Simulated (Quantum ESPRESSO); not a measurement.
Crystal: LiHPd.

```xyz
3
Lattice="2.7795 0.0000 0.0000 0.0000 2.7795 0.0000 0.0000 0.0000 3.9043" Properties=species:S:1:pos:R:3 pbc="T T T"
Pd    0.0000    0.0000    0.0000
Li    1.3897    1.3897    1.9522
H     1.3897    1.3897    0.0000
```

The cell comes from a database or a generator and needn't be the stable form of this composition.

| Item | Value |
| --- | --- |
| Program | Quantum ESPRESSO 7.5 |
| Task | single point |
| Functional | PBE |
| Potentials or basis | SSSP 1.3 efficiency PBE |
| Cutoff | 816 eV |
| Density cutoff | 6531 eV |
| k mesh | 10 × 10 × 7 |
| Occupations | fermi-dirac, width 0.05 eV |
| Spin | no spin polarisation |

On this cell: pressure 2.1 GPa; largest force under 0.003 eV/Å; band gap on the k mesh none (metal or under the smearing width).

The same run follows on a disturbed copy (atoms moved at random, drawn with an rms of 0.05 Å):

```
Pd Li H
1.0
     2.77947    0.00000    0.00000
     0.00000    2.77947    0.00000
     0.00000    0.00000    3.90432
Pd Li H
1 1 1
Direct
  0.98914 0.01365 0.99681
  0.50689 0.50730 0.49714
  0.51449 0.51445 0.99723
```

What changes?

The energy (extrapolated to zero smearing) moves by +1.4 meV/atom; pressure 2.2 GPa; largest force 0.132 eV/Å; band gap on the k mesh none (metal or under the smearing width).

Forces in eV/Å, atoms in the order of the input:
```
Pd   0.130 -0.021  0.005
Li  -0.064  0.022 -0.002
H   -0.066 -0.002 -0.003
```

Stress tensor (GPa, compression positive):
```
2.40 0.00 0.00
0.00 2.46 0.00
0.00 0.00 1.85
```

Of two timed runs behind this (PBE single point; inputs of 3 atoms), the shorter took 26 s of wall time and the longer 1.7 min, on one thread of Arm Neoverse V1. Launch command: `OMP_NUM_THREADS=1 pw.x -in pw.in > pw.out`. The hosts were shared, so the times are rough.
